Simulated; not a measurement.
## ZnS with Br replacing S: field gradients at two levels of theory

Cell: a supercell of ZnS (zinc blende type, F-43m) built from a structure deposited in the COD, with the ions relaxed around the defect (PBE).

```cif
data_Zn27S26Br
_symmetry_space_group_name_H-M 'F-43m'
_symmetry_Int_Tables_number 216
_cell_length_a 16.2120
_cell_length_b 16.2120
_cell_length_c 16.2120
_cell_angle_alpha 90.000
_cell_angle_beta 90.000
_cell_angle_gamma 90.000
loop_
_atom_site_label
_atom_site_type_symbol
_atom_site_symmetry_multiplicity
_atom_site_Wyckoff_symbol
_atom_site_fract_x
_atom_site_fract_y
_atom_site_fract_z
Zn1 Zn 16 e 0.0935 0.9065 0.0935
Zn2 Zn 24 g 0.2500 0.9162 0.2500
Zn6 Zn 48 h 0.5830 0.7485 0.4170
Zn14 Zn 16 e 0.4167 0.5833 0.4167
Zn27 Zn 4 c 0.7500 0.2500 0.7500
Br Br 4 a 0.0000 0.0000 0.0000
S29 S 48 h 0.1676 0.0013 0.1676
S32 S 16 e 0.3333 0.8333 0.1667
S36 S 16 e 0.6668 0.6668 0.3332
S42 S 24 f 0.5000 0.6662 0.5000
```

One atom of each set is listed; the run and its k-mesh use a cell of 54 atoms with edges of 11.46, 11.46, 11.46 Å.

First run. Computed with an electronic-structure code: DFT, PBE, plane waves and PAW, scalar-relativistic, 420 eV cutoff, Γ-centred 2×2×2 k-points, Fermi–Dirac smearing 0.01 eV, cell charge +1.

| site | V_zz (10²¹ V/m²) | η |
| --- | --- | --- |
| Zn1 | 9.12 | 0.00 |
| Zn2 | 0.47 | 0.08 |
| Zn6 | -0.70 | 0.72 |
| Zn14 | 0.046 | 0.00 |
| Br | 0.00 | – |
| S29 | 1.36 | 0.11 |
| S32 | -0.18 | 0.00 |
| S36 | -0.046 | 0.00 |
| S42 | 0.22 | 0.29 |

Second run. The same atoms and settings, except that the functional is r2SCAN and the cutoff is 500 eV.

Problem. Given the first result, estimate the second.

Solution. 

```csv
site,V_zz,η,change of V_zz
Zn1,9.39,0.00,+0.27
Zn2,0.49,0.08,+0.02
Zn6,-0.71,0.73,-0.01
Zn14,0.057,0.00,+0.01
Br,0.00,–,0.00
S29,1.31,0.08,-0.05
S32,-0.19,0.00,-0.01
S36,-0.044,0.00,0.00
S42,0.20,0.28,-0.02
```

The largest change of V_zz is on Zn1, from 9.12 to 9.39. In per cent, |V_zz| changes by +3 on Zn, -4 on S (all sites that start above 0.5). Other sites without a gradient aren't listed.

The defect repeats with the cell of 54 atoms, so it feels its images: sites between two images don't show the values beside a lone defect, and zeros or small values of η there can come from the images' arrangement. The relaxation keeps the site symmetry -43m of the start, so the impurity can't leave its site; a start off the site could end lower. A uniform background compensates the cell's charge.
For the second run: With these PAW files V_zz is typically within 2 to 3 % of all-electron values, but misses above 10 % occur on Zn.

Of two timed runs behind this (inputs of 54 atoms), the shorter needed 95 s of wall time and the longer 1.9 min, on 4 threads of Arm Neoverse V1. Launch command: `dft run input.yaml --threads 4 --pin off --max-ram 8192MiB --backend cpu --events-out ev --progress --plain --runs-dir out`. The hosts were shared, and the program was a development build.
